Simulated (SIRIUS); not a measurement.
# TiSi (Cmmm) in SIRIUS: a series of runs

Aim: see how the results for TiSi move with the level of theory and the settings. Levels: LDA, PBE, PBEsol, RPBE. Tasks: single point.

All numbers are computed with SIRIUS 7.10.0; they aren't measurements. Logs are shortened: lines on timing, memory, paths and dates and some standing lists are left out, and cuts for length are marked. The log counts tension as positive stress, the text compression.

## 1. The structure

The structure is orthorhombic, space group Cmmm (No. 65). The conventional cell has a = 3.632 Å, b = 4.235 Å, c = 3.804 Å, α = 90.00°, β = 90.00°, γ = 90.00°. Ti (site symmetry mmm) has 8 Si at 2.63 to 2.85 Å and 4 Ti at 2.79 Å as nearest neighbours. Around Si (site symmetry mmm) lie 8 Ti at 2.63 to 2.85 Å and 4 Si at 2.79 Å.

The cell comes from a database or a generator and needn't be the stable form of this composition.

## 2. Single point, LDA

The input, sirius.json:

```json
{
  "control": {
    "processing_unit": "cpu",
    "verbosity": 2,
    "num_bands_to_print": 15,
    "print_forces": true,
    "print_stress": true
  },
  "parameters": {
    "electronic_structure_method": "pseudopotential",
    "xc_functionals": ["XC_LDA_X", "XC_LDA_C_PW"],
    "gk_cutoff": 9.2,
    "pw_cutoff": 18.4,
    "ngridk": [7, 7, 5],
    "shiftk": [0, 0, 0],
    "smearing": "fermi_dirac",
    "smearing_width": 0.0018374661,
    "num_bands": 15,
    "num_mag_dims": 0,
    "num_dft_iter": 100,
    "energy_tol": 1e-08,
    "density_tol": 1e-06
  },
  "iterative_solver": {
    "type": "davidson",
    "min_tolerance": 1e-09,
    "tolerance_scale": [0.1, 0.25]
  },
  "mixer": {
    "type": "anderson",
    "beta": 0.7,
    "max_history": 8
  },
  "settings": {
    "tol_ne": 1e-10,
    "pseudo_grid_cutoff": 6.5
  },
  "unit_cell": {
    "lattice_vectors": [
      [3.432079013571, -4.001729394935, 0.0],
      [3.432079013571, 4.001729394935, 0.0],
      [0.0, 0.0, 7.188393456152]
    ],
    "atom_coordinate_units": "lattice",
    "atom_types": ["Ti", "Si"],
    "atom_files": {
      "Si": "Si.json",
      "Ti": "Ti.json"
    },
    "atoms": {
      "Ti": [
        [0.5, 0.5, 0.0]
      ],
      "Si": [
        [0.0, 0.0, 0.5]
      ]
    }
  }
}
```

Potentials or basis: PseudoDojo 0.4.1 PBE standard (scalar relativistic).

Run with:

```console
upf_to_json Si.upf
upf_to_json Ti.upf
OMP_NUM_THREADS=1 sirius.scf --input=sirius.json --output=out.json --task=0
```

What it wrote:

```text
[info] SIRIUS version : 7.10.0
[info] number of MPI ranks           : 1
[info] MPI grid                      : 1 1
[info] maximum number of OMP threads : 1
[fft] FFT context for density and potential
[fft] =====================================
[fft]   comm size                             : 1
[fft]   plane wave cutoff                     : 18.4
[fft]   grid size                             : 36 36 45   total : 58320
[fft]   grid limits                           : -17 18   -17 18   -22 22
[fft]   number of G-vectors within the cutoff : 10383
[fft]   local number of G-vectors             : 10383
[fft]   number of G-shells                    : 2880
[fft] FFT context for coarse grid
[fft] =====================================
[fft]   comm size                             : 1
[fft]   plane wave cutoff                     : 18.4
[fft]   grid size                             : 36 36 45   total : 58320
[fft]   grid limits                           : -17 18   -17 18   -22 22
[fft]   number of G-vectors within the cutoff : 10383
[fft]   local number of G-vectors             : 10383
[fft]   number of G-shells                    : 2880
[unit cell] lattice vectors
[unit cell]   a1 :       3.4320790136     -4.0017293949      0.0000000000
[unit cell]   a2 :       3.4320790136      4.0017293949      0.0000000000
[unit cell]   a3 :       0.0000000000      0.0000000000      7.1883934562
[unit cell] reciprocal lattice vectors
[unit cell]   b1 :       0.9153614008     -0.7850587442      0.0000000000
[unit cell]   b2 :       0.9153614008      0.7850587442     -0.0000000000
[unit cell]   b3 :      -0.0000000000      0.0000000000      0.8740736502
[unit cell] unit cell volume :       197.45440685 [a.u.^3]
[unit cell] 1/sqrt(omega)    :         0.07116502
[unit cell] MT volume        :         0.00000000 ( 0.00%)
[unit cell] IT volume        :       197.45440685 (100.00%)
[unit cell] number of atom types : 2
[unit cell] type id : 0 symbol : Ti mt_radius :  15.850000 num_atoms : 1
[unit cell] type id : 1 symbol : Si mt_radius :  15.090000 num_atoms : 1
[unit cell] total number of atoms : 2
[unit cell] number of symmetry classes : 2
[unit cell] number of PAW atoms : 0
[unit cell] atom id  type id  class id             position                      vector_field
[unit cell] ------------------------------------------------------------------------------------------
[unit cell]      0        0        0      0.50000   0.50000   0.00000      0.00000   0.00000   0.00000
[unit cell]      1        1        1      0.00000   0.00000   0.50000      0.00000   0.00000   0.00000
[unit cell] atom id         position (Cartesian, a.u.)
[unit cell] ---------------------------------------------
[unit cell]      0       3.432079    0.000000    0.000000
[unit cell]      1       0.000000    0.000000    3.594197
[unit cell] class id : 0 atom id : 0
[unit cell] class id : 1 atom id : 1
[unit cell] minimum bond length:     4.969650
[unit cell] total number of pseudo wave-functions: 14
[sym] space group number   : 65
[sym] international symbol : Cmmm
[sym] Hall symbol          : -C 2 2
[sym] space group transformation matrix :
[sym]   0.5000  0.5000  0.0000
[sym]  -0.5000  0.5000  0.0000
[sym]   0.0000  0.0000  1.0000
[sym] space group origin shift :
[sym]   0.0000  0.0000  0.0000
[sym] number of space group operations  : 8
[sym] number of magnetic group operations : 8
[sym] metric tensor error: 0.0000e+00
[sym] rotation matrix error: 4.4409e-16
[sym] symmetry operations
[... list of symmetry operations ...]
[atom type] label          : Ti
[atom type] --------------------------------------------------------------------------------
[atom type] symbol         : Ti
[atom type] name           :
[atom type] zn             : 12
[atom type] mass           : 0
[atom type] mt_radius      : 15.85
[atom type] num_mt_points  : 1586
[... 258 lines left out ...]
[find] Hartree energy of density residual : 2.253000092457e-12
[find] bands are converged : false
[find] iterative solver converged : false
[find] +------------------------------+
[find] | SCF iteration  10 out of 100|
[find] +------------------------------+
[diagonalize] iterative solver tolerance (occupied, empty): 3.08777e-09 3.08777e-09
[diagonalize] average number of iterations: 3
[diagonalize] Lowest band energies
[diagonalize] ik:    0   -1.587033   -0.722668   -0.707100   -0.703859    0.057121    0.397872    0.427476    0.446049    0.549669    0.573457    0.594782    0.678347    0.706924    0.721932    0.800509
[diagonalize] ik:    1   -1.586536   -0.722157   -0.709990   -0.704772    0.072162    0.408865    0.417298    0.443151    0.561598    0.578028    0.579152    0.609602    0.710327    0.724849    0.852011
[diagonalize] ik:    2   -1.585415   -0.721006   -0.718578   -0.704524    0.115743    0.380612    0.397754    0.439536    0.556305    0.570239    0.581307    0.611945    0.711223    0.745855    0.864000
[diagonalize] ik:    3   -1.584509   -0.725511   -0.720076   -0.704091    0.182456    0.284969    0.384012    0.454436    0.547923    0.573424    0.627820    0.664617    0.680436    0.772047    0.786104
[diagonalize] ik:    4   -1.586018   -0.721612   -0.711008   -0.707870    0.091483    0.408017    0.417351    0.435293    0.548608    0.574585    0.610681    0.613046    0.613970    0.727684    0.955120
[diagonalize] ...
[diagonalize] ik:   43   -1.582946   -0.723491   -0.719589   -0.715978    0.245596    0.326943    0.368486    0.468944    0.506878    0.558162    0.573996    0.604786    0.649480    0.710735    0.790392
[diagonalize] ik:   44   -1.582986   -0.723281   -0.719689   -0.715590    0.224325    0.355314    0.359611    0.497242    0.505715    0.542772    0.575480    0.591665    0.664087    0.721612    0.761393
[diagonalize] ik:   45   -1.583870   -0.720686   -0.717009   -0.715799    0.179154    0.339243    0.408757    0.494877    0.527460    0.534200    0.561135    0.581402    0.674227    0.772966    0.822292
[diagonalize] ik:   46   -1.582122   -0.723721   -0.720857   -0.718758    0.304074    0.318989    0.355478    0.424741    0.541518    0.548009    0.595749    0.636696    0.641879    0.691645    0.725364
[diagonalize] ik:   47   -1.582140   -0.723784   -0.720529   -0.718803    0.270633    0.345326    0.371990    0.428618    0.522456    0.556811    0.606036    0.611349    0.654333    0.670992    0.748299
[find] Charges and magnetic moments
[find] --------------------------------------------------------------------------------
[find] total charge          : 16.000000
[find] Energy
[find] --------------------------------------------------------------------------------
[find] valence_eval_sum               :      -4.73085044
[find] <rho|V^{XC}>                   :     -11.39618266
[find] <rho|E^{XC}>                   :     -10.22115109
[find] <mag|B^{XC}>                   :       0.00000000
[find] <rho|V^{H}>                    :      29.83173716
[find] one-electron contribution      :     -23.16640494 (Ha),     -46.33280988 (Ry)
[find] hartree contribution           :      14.91586858
[find] xc contribution                :     -10.22115109
[find] ewald contribution             :     -45.03767085
[find] PAW contribution               :       0.00000000
[find] smearing (-TS)                 :      -0.00025608
[find] SCF correction                 :      -0.00000890
[find] Total energy                   :     -63.50936720 (Ha),    -127.01873439 (Ry)
[find] Free energy (E-TS)             :     -63.50962327 (Ha),    -127.01924655 (Ry)
[find] band gap (eV)                  :       0.00000000
[find] Efermi                         :       0.48723676
[find] iteration : 10, RMS : 1.706607733879e-07, energy difference : -2.175703173179e-09
[find] Hartree energy of density residual : 6.389900647402e-12
[find] bands are converged : true
[find] iterative solver converged : true
[find] converged after 11 SCF iterations!
[find] Charges and magnetic moments
[find] --------------------------------------------------------------------------------
[find] total charge          : 16.000000
[find] Energy
[find] --------------------------------------------------------------------------------
[find] valence_eval_sum               :      -4.73085044
[find] <rho|V^{XC}>                   :     -11.39618266
[find] <rho|E^{XC}>                   :     -10.22115109
[find] <mag|B^{XC}>                   :       0.00000000
[find] <rho|V^{H}>                    :      29.83173716
[find] one-electron contribution      :     -23.16640494 (Ha),     -46.33280988 (Ry)
[find] hartree contribution           :      14.91586858
[find] xc contribution                :     -10.22115109
[find] ewald contribution             :     -45.03767085
[find] PAW contribution               :       0.00000000
[find] smearing (-TS)                 :      -0.00025608
[find] SCF correction                 :      -0.00000890
[find] Total energy                   :     -63.50936720 (Ha),    -127.01873439 (Ry)
[find] Free energy (E-TS)             :     -63.50962327 (Ha),    -127.01924655 (Ry)
[find] band gap (eV)                  :       0.00000000
[find] Efermi                         :       0.48723676
[ground_state] === stress tensor components [kbar] ===
[ground_state] === stress_kin ===
[ground_state] -25050.097167   -0.000000    0.000000
[ground_state]    -0.000000-25114.729603    0.000000
[ground_state]     0.000000    0.000000-24574.415735
[ground_state] === stress_har ===
[ground_state] -9537.844353   -0.000000    0.000000
[ground_state]    -0.000000-10032.532753    0.000000
[ground_state]     0.000000    0.000000-2654.497686
[ground_state] === stress_ewald ===
[ground_state] 19847.121696    0.000000    0.000000
[ground_state]     0.00000019676.819324    0.000000
[ground_state]     0.000000    0.00000027582.884858
[ground_state] === stress_vloc ===
[ground_state] 13486.888887    0.000000    0.000000
[ground_state]     0.00000014128.407091    0.000000
[ground_state]     0.000000    0.000000-1352.464967
[ground_state] === stress_xc ===
[ground_state]  1750.815199    0.000000    0.000000
[ground_state]     0.000000 1750.815199    0.000000
[ground_state]     0.000000    0.000000 1750.815199
[ground_state] === stress_core ===
[ground_state]  2784.735700    0.000000    0.000000
[ground_state]     0.000000 2777.728256    0.000000
[ground_state]     0.000000    0.000000 2788.095489
[ground_state] === stress_nonloc ===
[ground_state] -3228.828322   -0.000000    0.000000
[ground_state]    -0.000000-3107.308137    0.000000
[ground_state]     0.000000    0.000000-3482.038364
[ground_state] === stress_us_nl ===
[ground_state] -3228.828322   -0.000000    0.000000
[ground_state]    -0.000000-3107.308137    0.000000
[ground_state]     0.000000    0.000000-3482.038364
[ground_state] === stress_total ===
[ground_state]    52.791640    0.000000    0.000000
[ground_state]     0.000000   79.199376    0.000000
[ground_state]     0.000000    0.000000   58.378793
[ground_state] ==== total Forces in Ha/bohr =====
[ground_state] atom:    0, force:       0.0000000      0.0000000      0.0000000
[ground_state] atom:    1, force:       0.0000000      0.0000000      0.0000000
[ground_state] ==== ultrasoft contribution from Qij =====
[ground_state] atom:    0, force:       0.0000000      0.0000000      0.0000000
[ground_state] atom:    1, force:       0.0000000      0.0000000      0.0000000
[ground_state] ==== non-local contribution from Beta-projector =====
[ground_state] atom:    0, force:       0.0000000      0.0000000      0.0000000
[ground_state] atom:    1, force:       0.0000000      0.0000000      0.0000000
[ground_state] ==== contribution from local potential =====
[ground_state] atom:    0, force:       0.0000000      0.0000000      0.0000000
[ground_state] atom:    1, force:       0.0000000      0.0000000      0.0000000
[ground_state] ==== contribution from core density =====
[ground_state] atom:    0, force:       0.0000000      0.0000000      0.0000000
[ground_state] atom:    1, force:       0.0000000      0.0000000      0.0000000
[ground_state] ==== Ewald forces from ions =====
[ground_state] atom:    0, force:       0.0000000      0.0000000      0.0000000
[ground_state] atom:    1, force:       0.0000000      0.0000000      0.0000000
[~DFT_ground_state] local op. applied: 18692
[~DFT_ground_state] evp. work count: 5043.94
[~DFT_ground_state] number of iterative solver steps: 1646
```

Run time: 30 s. Hardware: 1 thread of Arm Neoverse V2, shared host; peak memory 0.4 GiB.

Results:

- Free energy: -1728.1849 eV
- Pressure: -6.3 GPa
- Band gap on the k mesh: none (metal or under the smearing width)

Caveat: the potentials were made for another functional, which shifts forces and pressure.

## 3. Single point, PBE

sirius.json, as its differences from that of step 2:

```diff
@@ -10,3 +10,3 @@
     "electronic_structure_method": "pseudopotential",
-    "xc_functionals": ["XC_LDA_X", "XC_LDA_C_PW"],
+    "xc_functionals": ["XC_GGA_X_PBE", "XC_GGA_C_PBE"],
     "gk_cutoff": 9.2,
```

Potentials or basis: PseudoDojo 0.4.1 PBE standard (scalar relativistic).

Run with:

```console
upf_to_json Si.upf
upf_to_json Ti.upf
OMP_NUM_THREADS=1 sirius.scf --input=sirius.json --output=out.json --task=0
```

Wall time 30 s (1 thread of Arm Neoverse V2, shared host); peak memory 0.42 GiB.

The run converged. Its results:

- Free energy: -1731.3537 eV
- Pressure: -0.1 GPa
- Band gap on the k mesh: none (metal or under the smearing width)

Stress tensor (GPa, compression positive):
```
 1.20  0.00  0.00
 0.00 -1.87  0.00
 0.00  0.00  0.31
```

[end of part 1 of 2]
